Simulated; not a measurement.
Molecular dynamics on a 1×1×1 supercell (3 atoms) of K₂Te (Fm-3m), relaxed with r2SCAN. Forces come from PBE: a Langevin thermostat at fixed volume, 200 K, steps of 2 fs. Spin polarisation is off, nuclei are classical, and the run is far too short for thermal averages.

```yaml
crystal:
  lattice:
    - [0.0, 4.0908709801, 4.0908709801]
    - [4.0908709801, 0.0, 4.0908709801]
    - [4.0908709801, 4.0908709801, 0.0]
  atoms:
    - { symbol: K, position: [0.25, 0.25, 0.25] }
    - { symbol: K, position: [0.75, 0.75, 0.75] }
    - { symbol: Te, position: [0.0, 0.0, 0.0] }
kpoints:
  mp_grid: { grid: [4, 4, 4] }
hamiltonian:
  xc: pbe
scf:
  occupations: { method: fermi_dirac, width: 0.02 }
md:
  ensemble: nvt_langevin
  temperature: 200
  timestep: 2.0
  n_steps: 40
  initial_velocities: maxwell_boltzmann
  seed: 729
```

Run as `dft run input.yaml --threads 4 --pin off --max-ram 3686MiB --backend cpu --events-out ev --progress --plain --runs-dir out`. It took 65 s on 4 threads of Arm Neoverse V1, on a shared host, load about 0.8 per core; peak host memory 0.47 GiB.

```csv
step,t (fs),T (K),free energy F from step 0 (meV/atom),kinetic energy (meV/atom),largest force (eV/Å)
0,0,133,0.0,17.2,0.00
1,2,113,0.0,14.7,0.01
2,4,112,0.1,14.5,0.03
3,6,110,0.2,14.2,0.04
4,8,184,0.4,23.8,0.05
5,10,159,0.6,20.6,0.07
6,12,157,0.9,20.3,0.09
7,14,183,1.2,23.7,0.10
8,16,204,1.7,26.4,0.12
9,18,271,2.2,35.1,0.13
10,20,245,2.9,31.7,0.15
11,22,231,3.6,29.9,0.17
12,24,230,4.3,29.7,0.18
13,26,260,5.2,33.6,0.20
14,28,247,6.1,32.0,0.22
15,30,202,7.1,26.1,0.23
16,32,218,8.0,28.2,0.25
17,34,230,9.0,29.7,0.26
18,36,233,10.2,30.1,0.28
19,38,246,11.3,31.8,0.29
20,40,234,12.6,30.2,0.31
21,42,205,13.9,26.5,0.32
22,44,202,15.1,26.2,0.34
23,46,210,16.3,27.2,0.35
24,48,189,17.6,24.4,0.36
25,50,220,18.8,28.5,0.37
26,52,201,20.0,25.9,0.38
27,54,157,21.0,20.3,0.39
28,56,151,21.9,19.5,0.40
29,58,183,22.8,23.6,0.40
30,60,171,23.8,22.0,0.41
31,62,193,24.6,24.9,0.41
32,64,158,25.3,20.5,0.41
33,66,148,25.9,19.1,0.41
34,68,143,26.3,18.5,0.41
35,70,154,26.6,19.9,0.41
36,72,144,26.7,18.6,0.41
37,74,136,26.7,17.6,0.40
38,76,155,26.6,20.0,0.40
39,78,155,26.4,20.0,0.40
40,80,190,26.2,24.6,0.39
```

The temperature starts at 133 K, is lowest at step 3 (110 K, 6 fs) and ends at 190 K. The first value is 2/3 of the setting, since velocities are drawn without the motion of the centre of mass and T is counted over all atoms. By the last step the atoms have moved 0.16 Å in the root mean square, the drift of the whole cell taken out, 0.16 Å at most.

Positions (Å) and forces (eV/Å) at step 40:
```
K    2.003   2.110   2.314     0.142  -0.155  -0.283
K    6.285   6.019   6.325    -0.192   0.116  -0.102
Te  -0.020  -0.001   0.006     0.050   0.039   0.386
```
